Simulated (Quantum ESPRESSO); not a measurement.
# MnSe (Fm-3m) in Quantum ESPRESSO: a series of runs, part 2 of 2

Quantum ESPRESSO 7.5. Earlier steps stand in the parts before.

## Step 5: Single point, LDA, collinear spin, ferromagnetic start, 20.03 Å³/atom

The input, pw.in:

```
&CONTROL
  calculation = 'scf'
  prefix = 'pwscf'
  outdir = './tmp'
  pseudo_dir = './pseudo'
  tstress = .true.
  disk_io = 'nowf'
/
&SYSTEM
  ibrav = 0
  nat = 2
  ntyp = 2
  ecutwfc = 45
  ecutrho = 360
  nbnd = 20
  occupations = 'smearing'
  smearing = 'fd'
  degauss = 0.00367493
  nspin = 2
  starting_magnetization(1) = 0
  starting_magnetization(2) = 0.2667
/
&ELECTRONS
  conv_thr = 4d-10
  electron_maxstep = 120
  mixing_beta = 0.3
/
ATOMIC_SPECIES
Se    78.9710 se_lda_v1.uspp.F.UPF
Mn    54.9380 mn_lda_v1.5.uspp.F.UPF
CELL_PARAMETERS angstrom
   0.0000000000    2.7159401456    2.7159401456
   2.7159401456    0.0000000000    2.7159401456
   2.7159401456    2.7159401456    0.0000000000
ATOMIC_POSITIONS crystal
Se     0.5000000000    0.5000000000    0.5000000000
Mn     0.0000000000    0.0000000000    0.0000000000
K_POINTS automatic
8 8 8 0 0 0
```

The run is started by

```bash
> OMP_NUM_THREADS=1 mpirun -n 2 pw.x -nk 2 -in pw.in > pw.out
```

Results (log left out):

```yaml
Free_energy: -3461.0246 eV
Pressure: -8.5 GPa
Band_gap_on_the_k_mesh: none (metal or under the smearing width)
Net_moment: 4.63 μB per cell
Absolute_moment: 4.63 μB per cell
Site_moments: Se +0.12; Mn +4.17 μB
Valence_electrons_inside_the_program's_atomic_spheres: Se 4.33; Mn 13.39
```

Caveat: a cell with one magnetic atom can't hold antiferromagnetic order, which such compounds often take; semilocal functionals often make such compounds metallic where correlation or magnetic order opens a gap, which also shifts bond lengths.

## Step 6: Single point, LDA, collinear spin, ferromagnetic start, 20.44 Å³/atom

Changes to pw.in since step 5:

```diff
@@ -31,5 +31,5 @@
 CELL_PARAMETERS angstrom
-   0.0000000000    2.7159401456    2.7159401456
-   2.7159401456    0.0000000000    2.7159401456
-   2.7159401456    2.7159401456    0.0000000000
+   0.0000000000    2.7342916492    2.7342916492
+   2.7342916492    0.0000000000    2.7342916492
+   2.7342916492    2.7342916492    0.0000000000
 ATOMIC_POSITIONS crystal
```

Potentials or basis: GBRV 1.5 LDA.

The run is started by

```bash
> OMP_NUM_THREADS=1 mpirun -n 2 pw.x -nk 2 -in pw.in > pw.out
```

It converged, with:

- Free energy: -3460.9799 eV
- Pressure: -9.3 GPa
- Band gap on the k mesh: none (metal or under the smearing width)
- Net moment: 4.65 μB per cell
- Absolute moment: 4.65 μB per cell
- Site moments: Se +0.12; Mn +4.20 μB
- Valence electrons inside the program's atomic spheres: Se 4.36; Mn 13.39

Caveat: a cell with one magnetic atom can't hold antiferromagnetic order, which such compounds often take; semilocal functionals often make such compounds metallic where correlation or magnetic order opens a gap, which also shifts bond lengths.

## Step 7: Single point, LDA, collinear spin, ferromagnetic start, 20.85 Å³/atom

Changes to pw.in since step 6:

```diff
@@ -31,5 +31,5 @@
 CELL_PARAMETERS angstrom
-   0.0000000000    2.7342916492    2.7342916492
-   2.7342916492    0.0000000000    2.7342916492
-   2.7342916492    2.7342916492    0.0000000000
+   0.0000000000    2.7524000686    2.7524000686
+   2.7524000686    0.0000000000    2.7524000686
+   2.7524000686    2.7524000686    0.0000000000
 ATOMIC_POSITIONS crystal
```

The run is started by

```bash
> OMP_NUM_THREADS=1 mpirun -n 2 pw.x -nk 2 -in pw.in > pw.out
```

Results (log left out):

```
Free energy                                           : -3460.9310 eV
Pressure                                              : -10.1 GPa
Band gap on the k mesh                                : none (metal or under the smearing width)
Net moment                                            : 4.67 μB per cell
Absolute moment                                       : 4.67 μB per cell
Site moments                                          : Se +0.12; Mn +4.23 μB
Valence electrons inside the program's atomic spheres : Se 4.39; Mn 13.40
```

Caveat: a cell with one magnetic atom can't hold antiferromagnetic order, which such compounds often take; semilocal functionals often make such compounds metallic where correlation or magnetic order opens a gap, which also shifts bond lengths.

## Step 8: Single point, LDA, collinear spin, ferromagnetic start, 21.26 Å³/atom

Changes to pw.in since step 7:

```diff
@@ -31,5 +31,5 @@
 CELL_PARAMETERS angstrom
-   0.0000000000    2.7524000686    2.7524000686
-   2.7524000686    0.0000000000    2.7524000686
-   2.7524000686    2.7524000686    0.0000000000
+   0.0000000000    2.7702732972    2.7702732972
+   2.7702732972    0.0000000000    2.7702732972
+   2.7702732972    2.7702732972    0.0000000000
 ATOMIC_POSITIONS crystal
```

The run is started by

```bash
> OMP_NUM_THREADS=1 mpirun -n 2 pw.x -nk 2 -in pw.in > pw.out
```

It converged, with:

| Property | Result |
| --- | --- |
| Free energy | -3460.8782 eV |
| Pressure | -10.8 GPa |
| Band gap on the k mesh | none (metal or under the smearing width) |
| Net moment | 4.69 μB per cell |
| Absolute moment | 4.69 μB per cell |
| Site moments | Se +0.11; Mn +4.25 μB |
| Valence electrons inside the program's atomic spheres | Se 4.43; Mn 13.41 |

Caveat: a cell with one magnetic atom can't hold antiferromagnetic order, which such compounds often take; semilocal functionals often make such compounds metallic where correlation or magnetic order opens a gap, which also shifts bond lengths.

## Step 9: Single point, LDA, collinear spin, ferromagnetic start, 21.67 Å³/atom

Changes to pw.in since step 8:

```diff
@@ -31,5 +31,5 @@
 CELL_PARAMETERS angstrom
-   0.0000000000    2.7702732972    2.7702732972
-   2.7702732972    0.0000000000    2.7702732972
-   2.7702732972    2.7702732972    0.0000000000
+   0.0000000000    2.7879188258    2.7879188258
+   2.7879188258    0.0000000000    2.7879188258
+   2.7879188258    2.7879188258    0.0000000000
 ATOMIC_POSITIONS crystal
```

Potentials or basis: GBRV 1.5 LDA.

The run is started by

```bash
> OMP_NUM_THREADS=1 mpirun -n 2 pw.x -nk 2 -in pw.in > pw.out
```

Results (log left out):

```
Free energy                                           : -3460.8223 eV
Pressure                                              : -11.3 GPa
Band gap on the k mesh                                : none (metal or under the smearing width)
Net moment                                            : 4.72 μB per cell
Absolute moment                                       : 4.72 μB per cell
Site moments                                          : Se +0.11; Mn +4.29 μB
Valence electrons inside the program's atomic spheres : Se 4.46; Mn 13.42
```

Caveat: a cell with one magnetic atom can't hold antiferromagnetic order, which such compounds often take; semilocal functionals often make such compounds metallic where correlation or magnetic order opens a gap, which also shifts bond lengths.

## Step 10: Equation of state, LDA, collinear spin, ferromagnetic start

Potentials or basis: GBRV 1.5 LDA.

No new run: the results of the series are fitted here.

What came out:

| Quantity | Value |
| --- | --- |
| Equilibrium volume | outside the volumes run |

Energy against volume, from the lowest point:
```tsv
volume (Å³/atom)	energy (meV/atom)
19.216	0.00
19.625	17.82
20.034	37.97
20.443	60.30
20.851	84.73
21.260	111.17
21.669	139.09
```
